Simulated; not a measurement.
## KNaCl₂ (R-3m), axial (c/a) deformation path

Computed with DFT PBE, scalar-relativistic, plane waves, PAW. The runs took a 420 eV cutoff, a Γ-centred 9×9×9 mesh and Gaussian smearing (0.05 eV). No spin polarisation. Energies are free energies at this smearing, counted from the undisturbed cell; pressure is positive in compression.

Reference structure (as given, not relaxed at this level; it stands at 1.1 GPa, and it needn't be the usual structure):

```
K Na Cl
1.0
     2.08632    1.20454    6.94949
    -2.08632    1.20454    6.94949
     0.00000   -2.40908    6.94949
K Na Cl
1 1 2
Direct
  0.50000 0.50000 0.50000
  0.00000 0.00000 0.00000
  0.74047 0.74047 0.74047
  0.25953 0.25953 0.25953
```

At fixed volume and fractional coordinates, lengths along (0.000, 0.000, 1.000) are scaled against those across it; ρ is that ratio over its starting value.

ρ, ΔE (meV/atom) and a bar:
```
    0.850       20.2 #############
    0.920        5.6 ####
    0.960        1.2 #
    1.000        0.0
    1.100       11.9 ########
    1.200       46.2 ##############################
```

Timing: 6 of the runs behind this (PBE single point; inputs of 4 atoms) took 7.1 to 8.2 s of wall time each (median 7.2 s), on one thread (processor not recorded). The program was a development build.
